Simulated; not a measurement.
# SnSb: energy and pressure over a range of volumes, part 2 of 2

How stiff is SnSb, and at what volume does the pressure vanish? The cell is scaled evenly, atoms carried along, and solved with LAPW, PAW and all-electron datasets made for the crystal.

DFT PBE; a database cell (COD). «Crystal datasets» are all-electron PAW datasets made for this crystal. The steps go on from the part before.

## Step 7: Volume × 1.025, LAPW

input.yaml

```yaml
crystal:
  lattice:
    - [2.1712115454, 1.2535495702, 3.6032840259]
    - [-2.1712115454, 1.2535495702, 3.6032840259]
    - [0.0, -2.5070991404, 3.6032840259]
  atoms:
    - { symbol: Sn, position: [0.0, 0.0, 0.0] }
    - { symbol: Sb, position: [0.5, 0.5, 0.5] }
kpoints:
  mp_grid: { grid: [12, 12, 12] }
scf:
  occupations: { method: fermi_dirac, width: 0.05 }
hamiltonian:
  xc: pbe
  pseudopotentials: { kind: all_electron, lapw: { basis_error: 0.0005 } }
output:
  forces: true
  stress: true
  eigenvalues: true
```

The program printed (excerpt; [...] marks lines left out):

```text
LAPW: plane waves up to 7.508 Å⁻¹, error target 5.0e-4 eV per atom; small_component_spin mean_spin; Sn in spheres of 1.550 Å, 22 of its electrons in bands, Dirac shells []; Sb in spheres of 1.538 Å, 23 of its electrons in bands, Dirac shells []
[...]
Pseudopotentials: kind: all_electron
Pseudopotential: Sn, LAPW, valence charge 22, Koelling and Harmon's equation, gaussian nucleus
Pseudopotential: Sb, LAPW, valence charge 23, Koelling and Harmon's equation, gaussian nucleus
Functional definition: PBE
[...]
Crystal: 2 atoms, lattice volume = 58.843 Å³
Basis set: ecut = 214.79116456513873 eV, 411 PW (Γ), exchange–correlation at level 2
Bands: 27, of which v1, the nominal top of the filled ones, is band 23 counted from 1 (22 counted from 0)
Symmetry: 12 space group operations
Space group: R-3m (ITA 166), of the structure as read, at distance tolerance 3.9e-5 Å
k-points: 189 of 1728
[...]
SCF iter   1: F=—  HF=-344457.634079 eV  |F-HF|=—  |Δ(HF+E_count)|=         —  Δρ=1.04e-2  dr2=8.07e-2  ethr=1.78e-4  ⟨swp⟩=3.0  Hψ=33818  notcnv=0
[...]
SCF iter   9: F=-344457.621131 eV  HF=-344457.621131 eV  |F-HF|=6.05e-9  |Δ(HF+E_count)|=   1.14e-7  Δρ=8.17e-6  dr2=6.81e-8  ethr=1.52e-9  ⟨swp⟩=2.3  Hψ=15458  notcnv=0
[...]
SCF converged after 9 iterations
Free energy (F): -344457.621131 eV
[...]
E sigma→0 (E₀):  -344457.616612 eV
Entropy (-TS):   -0.009039 eV (-4.520 meV/atom)
Fermi energy:    12.490342 eV
[...]
--- Forces (eV/Å), atoms counted from 1 ---
  atom   1  Sn    -0.00000000     0.00000000     0.00000000
  atom   2  Sb     0.00000000     0.00000000    -0.00000000
[...]
--- Stress (GPa, compression-positive) ---
        0.505655      -0.000000      -0.000000
       -0.000000       0.505655      -0.000000
        0.000000       0.000000       0.108065
  P = ⅓ Tr σ = 0.3731 GPa (3.731 kbar)
--- Band table (eV; the first three rows and the last of 189) ---
[...]
```

It took 59 s on 1 thread, shared host.

Result: pressure 0.37 GPa; no gap.

## Step 8: Volume × 1.025, PAW

Edit input.yaml of step 7 so:

```diff
@@ -14,3 +14,3 @@
   xc: pbe
-  pseudopotentials: { kind: all_electron, lapw: { basis_error: 0.0005 } }
+  pseudopotentials: { kind: paw }
 output:
@@ -19 +19,2 @@
   eigenvalues: true
+  efg: { contact_densities: true }
```

The program printed (excerpt; [...] marks lines left out):

```text
Sn, Sb: output.efg is read without spin–orbit coupling, which moves field gradients at and beside such atoms by some per cent and up to a factor of two; PAW files take it under magnetization.noncollinear and magnetization.spin_orbit
[...]
[... 4 set-up lines as earlier in the session ...]
[...]
Crystal: 2 atoms, lattice volume = 58.843 Å³
Basis set: ecut = 420 eV, 1171 PW (Γ), exchange–correlation on 60×60×60 points (8 copies of the dense FFT grid, shifted against one another)
Bands: 19, of which v1, the nominal top of the filled ones, is band 15 counted from 1 (14 counted from 0)
[... 2 set-up lines as earlier in the session ...]
k-points: 189 of 1728
[...]
  atom   1  Sn    -0.00000000     0.00000000    -0.00000000
  atom   2  Sb    -0.00000000     0.00000000     0.00000000
[...]
--- Stress (GPa, compression-positive) ---
        0.500393      -0.000000      -0.000000
       -0.000000       0.500393       0.000000
       -0.000000      -0.000000       0.103231
  P = ⅓ Tr σ = 0.3680 GPa (3.680 kbar)
--- PAW observables at the nuclei: V_zz in 10²¹ V/m², potentials from the cell's mean, atoms counted from 1 ---
  atom   1  Sn V_zz =    -0.120396   η = 0.0000   by run symmetry: allowed
            electrostatic potential = -8173.278303 V   contact ρ = 1236411.993350 e/Å³
  atom   2  Sb V_zz =    +0.510833   η = 0.0000   by run symmetry: allowed
            electrostatic potential = -8410.066851 V   contact ρ = 1350104.625168 e/Å³
--- Band table (eV; the first three rows and the last of 189) ---
  k-point 0: bands = ["-19.0084", "-19.0084", "-18.9989", "-18.9975", "-18.9975", "-11.6858", "-11.6858", "-11.6773", "-11.6773", "-11.6768", "-1.8072", "7.2002", "8.8664", "9.0570", "9.0570", "14.2373", "14.2373", "14.3003", "15.0570"]
[...]
```

Run time: 13 s. Hardware: 1 thread, shared host.

Result: pressure 0.37 GPa; no gap; Vzz Sn1 -0.12 (η = 0.00), Sb2 0.51 (η = 0.00) (10²¹ V/m²).

## Step 9: Volume × 1.05, LAPW

input.yaml

```yaml
crystal:
  lattice:
    - [2.1887220722, 1.2636592776, 3.632344023]
    - [-2.1887220722, 1.2636592776, 3.632344023]
    - [0.0, -2.527318555, 3.632344023]
  atoms:
    - { symbol: Sn, position: [0.0, 0.0, 0.0] }
    - { symbol: Sb, position: [0.5, 0.5, 0.5] }
kpoints:
  mp_grid: { grid: [12, 12, 12] }
scf:
  occupations: { method: fermi_dirac, width: 0.05 }
hamiltonian:
  xc: pbe
  pseudopotentials: { kind: all_electron, lapw: { basis_error: 0.0005 } }
output:
  forces: true
  stress: true
  eigenvalues: true
```

The program printed (excerpt; [...] marks lines left out):

```text
LAPW: plane waves up to 7.431 Å⁻¹, error target 5.0e-4 eV per atom; small_component_spin mean_spin; Sn in spheres of 1.562 Å, 22 of its electrons in bands, Dirac shells []; Sb in spheres of 1.550 Å, 23 of its electrons in bands, Dirac shells []
[...]
[... 4 set-up lines as earlier in the session ...]
[...]
Crystal: 2 atoms, lattice volume = 60.278 Å³
Basis set: ecut = 210.36184166202506 eV, 411 PW (Γ), exchange–correlation at level 2
Bands: 27, of which v1, the nominal top of the filled ones, is band 23 counted from 1 (22 counted from 0)
[... 2 set-up lines as earlier in the session ...]
k-points: 189 of 1728
[...]
SCF iter   1: F=—  HF=-344457.632170 eV  |F-HF|=—  |Δ(HF+E_count)|=         —  Δρ=1.01e-2  dr2=8.01e-2  ethr=1.77e-4  ⟨swp⟩=3.0  Hψ=33804  notcnv=0
[...]
SCF iter   7: F=-344457.618966 eV  HF=-344457.618966 eV  |F-HF|=3.03e-8  |Δ(HF+E_count)|=   2.43e-6  Δρ=5.28e-6  dr2=1.28e-8  ethr=1.37e-9  ⟨swp⟩=3.0  Hψ=16230  notcnv=0
[...]
SCF converged after 7 iterations
Free energy (F): -344457.618966 eV
[...]
E sigma→0 (E₀):  -344457.614163 eV
Entropy (-TS):   -0.009605 eV (-4.802 meV/atom)
Fermi energy:    12.074955 eV
[...]
--- Forces (eV/Å), atoms counted from 1 ---
  atom   1  Sn     0.00000000    -0.00000000     0.00000000
  atom   2  Sb     0.00000000     0.00000000     0.00000000
[...]
--- Stress (GPa, compression-positive) ---
       -0.693755      -0.000000       0.000000
        0.000000      -0.693755      -0.000000
        0.000000      -0.000000      -1.087033
  P = ⅓ Tr σ = -0.8248 GPa (-8.248 kbar)
--- Band table (eV; the first three rows and the last of 189) ---
[...]
```

Run time: 63 s. Hardware: 1 thread, shared host.

Result: pressure -0.82 GPa; no gap.

## Step 10: Volume × 1.05, PAW

Edit input.yaml of step 9 so:

```diff
@@ -14,3 +14,3 @@
   xc: pbe
-  pseudopotentials: { kind: all_electron, lapw: { basis_error: 0.0005 } }
+  pseudopotentials: { kind: paw }
 output:
@@ -19 +19,2 @@
   eigenvalues: true
+  efg: { contact_densities: true }
```

The program printed (excerpt; [...] marks lines left out):

```text
Sn, Sb: output.efg is read without spin–orbit coupling, which moves field gradients at and beside such atoms by some per cent and up to a factor of two; PAW files take it under magnetization.noncollinear and magnetization.spin_orbit
[...]
[... 4 set-up lines as earlier in the session ...]
[...]
Crystal: 2 atoms, lattice volume = 60.278 Å³
Basis set: ecut = 420 eV, 1231 PW (Γ), exchange–correlation on 60×60×60 points (8 copies of the dense FFT grid, shifted against one another)
Bands: 19, of which v1, the nominal top of the filled ones, is band 15 counted from 1 (14 counted from 0)
[... 2 set-up lines as earlier in the session ...]
k-points: 189 of 1728
[...]
  atom   1  Sn     0.00000000    -0.00000000     0.00000000
  atom   2  Sb     0.00000000    -0.00000000     0.00000000
[...]
--- Stress (GPa, compression-positive) ---
       -0.698647       0.000000       0.000000
        0.000000      -0.698647      -0.000000
       -0.000000      -0.000000      -1.091677
  P = ⅓ Tr σ = -0.8297 GPa (-8.297 kbar)
--- PAW observables at the nuclei: V_zz in 10²¹ V/m², potentials from the cell's mean, atoms counted from 1 ---
  atom   1  Sn V_zz =    -0.136428   η = 0.0000   by run symmetry: allowed
            electrostatic potential = -8172.861131 V   contact ρ = 1236414.116310 e/Å³
  atom   2  Sb V_zz =    +0.461640   η = 0.0000   by run symmetry: allowed
            electrostatic potential = -8409.656450 V   contact ρ = 1350106.058998 e/Å³
--- Band table (eV; the first three rows and the last of 189) ---
  k-point 0: bands = ["-19.3365", "-19.3365", "-19.3282", "-19.3270", "-19.3270", "-12.0208", "-12.0208", "-12.0131", "-12.0131", "-12.0125", "-1.9869", "6.6899", "8.5451", "8.7305", "8.7305", "13.8096", "13.8096", "13.8731", "14.7160"]
[...]
```

Run time: 16 s. Hardware: 1 thread, shared host.

Result: pressure -0.83 GPa; no gap; Vzz Sn1 -0.14 (η = 0.00), Sb2 0.46 (η = 0.00) (10²¹ V/m²).

## Step 11: Volume × 1.05, crystal datasets

Edit input.yaml of step 10 so:

```diff
@@ -14,3 +14,3 @@
   xc: pbe
-  pseudopotentials: { kind: paw }
+  pseudopotentials: { kind: all_electron, datasets: crystal }
 output:
```

The program printed (excerpt; [...] marks lines left out):

```text
[...]
Sn, Sb: output.efg is read without spin–orbit coupling, which moves field gradients at and beside such atoms by some per cent and up to a factor of two; PAW files take it under magnetization.noncollinear and magnetization.spin_orbit
[...]
[... 4 set-up lines as earlier in the session ...]
[...]
Crystal: 2 atoms, lattice volume = 60.278 Å³
Basis set: ecut = 240 eV, 531 PW (Γ), exchange–correlation on 48×48×48 points (8 copies of the dense FFT grid, shifted against one another)
Bands: 19, of which v1, the nominal top of the filled ones, is band 15 counted from 1 (14 counted from 0)
[...]
  atom   1  Sn     0.00000000    -0.00000000    -0.00000000
  atom   2  Sb     0.00000000     0.00000000    -0.00000000
[...]
--- Stress (GPa, compression-positive) ---
       -0.693871       0.000000      -0.000000
        0.000000      -0.693871      -0.000000
        0.000000      -0.000000      -1.087085
  P = ⅓ Tr σ = -0.8249 GPa (-8.249 kbar)
--- PAW observables at the nuclei: V_zz in 10²¹ V/m², potentials from the cell's mean, atoms counted from 1 ---
  atom   1  Sn V_zz =    -0.145837   η = 0.0000   by run symmetry: allowed
            electrostatic potential = -8172.817018 V   contact ρ = 1236326.252193 e/Å³
  atom   2  Sb V_zz =    +0.451690   η = 0.0000   by run symmetry: allowed
            electrostatic potential = -8409.621486 V   contact ρ = 1349991.115369 e/Å³
--- Band table (eV; the first three rows and the last of 189) ---
  k-point 0: bands = ["-16.6938", "-16.6938", "-16.6853", "-16.6842", "-16.6842", "-9.3766", "-9.3766", "-9.3689", "-9.3689", "-9.3685", "0.6607", "9.3385", "11.1918", "11.3772", "11.3772", "16.4557", "16.4557"]
[...]
```

Wall time 35 s (1 thread, shared host).

In short: pressure -0.82 GPa; no gap; Vzz Sn1 -0.15 (η = 0.00), Sb2 0.45 (η = 0.00) (10²¹ V/m²).

## Step 12: Fits

The rows at scale 1 come from earlier runs of the unscaled cell with the same settings.

| method | volume (Å³/atom) | F above the lowest (meV/atom) | pressure (GPa) | Vzz Sn1 (10²¹ V/m²) | Vzz Sb2 (10²¹ V/m²) |
| --- | --- | --- | --- | --- | --- |
| LAPW | 27.269 | 35.1 | 5.21 | – | – |
| LAPW | 27.986 | 16.1 | 3.36 | – | – |
| LAPW | 28.704 | 4.7 | 1.76 | – | – |
| LAPW | 29.421 | 0.0 | 0.37 | – | – |
| LAPW | 30.139 | 1.1 | -0.82 | – | – |
| PAW | 27.269 | 35.1 | 5.20 | -0.06 | 0.68 |
| PAW | 27.986 | 16.0 | 3.35 | -0.08 | 0.62 |
| PAW | 28.704 | 4.7 | 1.75 | -0.10 | 0.56 |
| PAW | 29.421 | 0.0 | 0.37 | -0.12 | 0.51 |
| PAW | 30.139 | 1.1 | -0.83 | -0.14 | 0.46 |
| crystal datasets | 27.269 | – | 5.21 | -0.07 | 0.67 |
| crystal datasets | 28.704 | – | 1.76 | -0.11 | 0.55 |
| crystal datasets | 30.139 | – | -0.82 | -0.15 | 0.45 |

## Step 13: Results

The summary covers parts 1 to 2.

| quantity | value |
| --- | --- |
| equilibrium volume (LAPW) | 29.634 Å³/atom |
| bulk modulus (LAPW) | 51 GPa |
| its pressure derivative (LAPW) | 4.9 |
| equilibrium volume (PAW) | 29.631 Å³/atom |
| bulk modulus (PAW) | 51 GPa |
| its pressure derivative (PAW) | 4.9 |

**Reading.** By LAPW, the pressure vanishes at 29.63 Å³/atom (+3.2 % from the starting cell) and the bulk modulus there is 51 GPa (Birch-Murnaghan, third order). Shape and positions are held, so a fully relaxed modulus can be lower. PAW's volume lies -0.01 % and its modulus less than 0.1 % from LAPW's. No thermal or zero-point expansion is included. Spin-orbit coupling is left out, though the cell holds Sb; in elements this heavy it can shift bands and gaps by tenths of an eV.
